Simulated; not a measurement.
Relaxing ZrIr

Theory: DFT PBE, scalar-relativistic, plane waves, PAW. Settings: 420 eV cutoff, 12×12×12 k-mesh, Gaussian smearing of 0.10 eV, no spin polarisation.

What was changed: uniaxial strain along c, with a, b and atoms relaxed: -4.0 %.

Spin–orbit coupling is left out, which can shift energies with elements as heavy as these.

Input:

```yaml
crystal:
  lattice:
    - [3.3375479309, 0.0, 0.0]
    - [0.0, 3.3375479309, 0.0]
    - [0.0, 0.0, 3.1723227858]
  atoms:
    - { symbol: Zr, position: [0.5, 0.5, 0.5] }
    - { symbol: Ir, position: [0.0, 0.0, 0.0] }
basis:
  ecutwfc: 420
kpoints:
  mp_grid: { grid: [12, 12, 12] }
hamiltonian:
  xc: pbe
scf:
  occupations: { method: gaussian, width: 0.1 }
output:
  forces: true
  stress: true
  eigenvalues: true
relax:
  adjacent_minimum: "off"
  f_tol: 0.008
  max_steps: 40
  cell: { stress_tol: 0.05, fix: [c, angles] }
```

F is the free energy. Steps run on the plane waves of an earlier cell, but the last one, and at times one on the way, on a freshly chosen basis, so a repeated geometry can differ a little in energy. The held parts of the cell keep their stress, so P needn't end at zero.

At step 2 the energy rises: a step can overshoot before the optimiser corrects it.

Steps:

```tsv
step	F − F(1) (eV)	largest force component (eV/Å)	V (Å³/atom)	P (GPa)
1	0.0000	0.000	17.669	4.22
2	0.0436	0.000	19.145	-10.20
3	-0.0157	0.000	18.155	-1.25
4	-0.0157	0.000	18.180	-1.50
5	-0.0160	0.000	18.180	-1.51
```

Relaxed structure:

```xyz
2
Lattice="3.3855 0.0000 0.0000 0.0000 3.3855 0.0000 0.0000 0.0000 3.1723" Properties=species:S:1:pos:R:3 pbc="T T T"
Zr    1.6927    1.6927    1.5862
Ir    0.0000    0.0000    0.0000
```

It takes space group P4/mmm (No. 123, tetragonal). Conventional cell: a = 3.385 Å, b = 3.385 Å, c = 3.172 Å, α = 90.00°, β = 90.00°, γ = 90.00°. Around Zr (site symmetry 4/mmm) lie 8 Ir at 2.87 Å and 2 Zr at 3.17 Å. Around Ir (site symmetry 4/mmm) lie 8 Zr at 2.87 Å and 2 Ir at 3.17 Å.

The run converged. The run took about 30 core-seconds.